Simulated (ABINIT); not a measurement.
Input of an ABINIT 10.8.3 (patched build) run:

File run.abi:

```
pp_dirpath "./"
pseudos "Mo.upf, C.upf"

acell 3*1.0
rprim
     5.7246693689     0.0000000000     0.0000000000
    -2.8623346939     4.9577091113     0.0000000000
     0.0000000000     0.0000000000     8.6386614650
ntypat 2
znucl 42 6
natom 3
typat 1 1 2
xred
     0.6666666700     0.3333333300     0.7503483800
     0.3333333300     0.6666666700     0.2496516200
     0.0000000000     0.0000000000     0.5000000000
chkprim 0
chksymtnons 0
tolsym 1.0e-6

ecut 41.0

kptopt 1
ngkpt 8 8 4
nshiftk 1
shiftk 0.0 0.0 0.0

ixc 7

nband 20
occopt 3
tsmear 0.05 eV

nstep 100
tolvrs 1.0e-10

iomode 3
prtwf 0
prtden 0
prteig 0
prtebands 0
enunit 1
```

Potentials or basis: PseudoDojo NC SR LDA v0.4.1 standard.

The run is started by

```console
$ mpirun --bind-to none -np 4 abinit run.abi > log 2>&1
```

Task: Predict the band gap on the k mesh.

Result: None (metal or under the smearing width).

Task: Estimate the pressure.

Result: -0.1 GPa.

Cost: the LDA single point behind this (3 atoms in its input) took 19 s of wall time on 4 MPI ranks of Arm Neoverse V2. The host was shared, so the time is rough.
